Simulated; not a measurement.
Input for the program (plane-wave DFT), SnSeS:

```yaml
crystal:
  lattice:
    - [3.76020271, 0.0, 0.0]
    - [-1.880101355, 3.2564310702, 0.0]
    - [0.0, 0.0, 6.36402501]
  atoms:
    - { symbol: Sn, position: [0.3333333333, 0.6666666667, 0.00764606] }
    - { symbol: Se, position: [0.0, 0.0, 0.7577104] }
    - { symbol: S, position: [0.6666666667, 0.3333333333, 0.23464454] }
basis:
  ecutwfc: 200
kpoints:
  mp_grid: { grid: [6, 6, 2] }
hamiltonian:
  xc: pbe
scf:
  occupations: { method: gaussian, width: 0.1 }
  eigensolver: { kind: davidson, full_accuracy: true }
  max_iter: 76
output:
  forces: true
  stress: true
  eigenvalues: true
```

Command:

```bash
dft run input.yaml --threads 1 --pin off --max-ram 1331MiB --backend cpu --events-out ev --progress --plain --runs-dir out
```

Output, shortened (HF is the Harris–Foulkes energy, dr2 the density residual in eV):

```text
Warning: basis.ecutwfc = 200 eV is below the records' recommended 420 eV, and the density's cutoff is lower with it unless basis.ecutrho_ratio is high enough to keep the records' density cutoff: compare with a run at a higher cutoff
Pseudopotential: Sn, paw, valence charge 14, recommended cutoff 420 eV (normal)
Pseudopotential: Se, paw, valence charge 16, recommended cutoff 420 eV (normal)
Pseudopotential: S, paw, valence charge 6, recommended cutoff 420 eV (normal)
Crystal: 3 atoms, lattice volume = 77.926 Å³
Basis set: ecut = 200 eV, 537 PW (Γ), exchange–correlation on 36×36×60 points (8 copies of the dense FFT grid, shifted against one another)
Bands: 22, of which v1, the nominal top of the filled ones, is band 18 counted from 1 (17 counted from 0)
Symmetry: 6 space group operations
Space group: P3m1 (ITA 156), of the structure as read, at distance tolerance 4.3e-5 Å
k-points: 14 of 72 (time reversal used)
Initial density: superposition of atomic densities, corrected by the library's trained network
SCF iter   1: HF=-12388.818340 eV  Δρ=3.17e-2  dr2=3.96e-1  reapply=14
SCF iter   2: HF=-12387.982620 eV  Δρ=1.21e-2  dr2=6.38e-2
SCF iter   3: HF=-12387.893889 eV  Δρ=3.26e-3  dr2=9.53e-3
SCF iter   4: HF=-12387.891297 eV  Δρ=1.20e-3  dr2=1.19e-3
SCF iter   5: HF=-12387.890876 eV  Δρ=2.33e-4  dr2=3.73e-5
SCF iter   6: HF=-12387.890675 eV  Δρ=5.14e-5  dr2=3.39e-6
SCF iter   7: F=-12387.890675 eV  HF=-12387.890675 eV  Δρ=1.02e-5  dr2=9.40e-8
SCF 1 converged in 7 iterations: F = -12387.890675 eV  dr2 = 9.40e-8
  Residual-converged pass: ⟨swp⟩=1.4  max |occ|·‖R‖ = 6.5e-6 eV (tolerance 6.7e-6 eV) dr2=9.40e-8  dr2_onsite=8.15e-9  max |Δocc| = 9.7e-23
SCF converged after 7 iterations
Free energy (F): -12387.890675 eV
E sigma→0 (E₀):  -12387.890675 eV
Fermi energy:    6.835841 eV
--- Forces (eV/Å), atoms counted from 1 ---
  atom   1  Sn     0.00000000    -0.00000000     0.29214615
  atom   2  Se     0.00000000    -0.00000000    -0.48403133
  atom   3  S      0.00000000     0.00000000     0.19191541
--- Stress (GPa, compression-positive) ---
        1.658643       0.000000       0.000000
        0.000000       1.658643       0.000000
        0.000000       0.000000       2.908307
  P = ⅓ Tr σ = 2.0752 GPa (20.752 kbar)
```

Settings here are deliberately varied, not converged.

Timing: of two timed runs behind this (PBE single point; inputs of 3 atoms), the shorter took 9.9 s of wall time and the longer 12 s, on one thread (processor not recorded). The program was a development build.
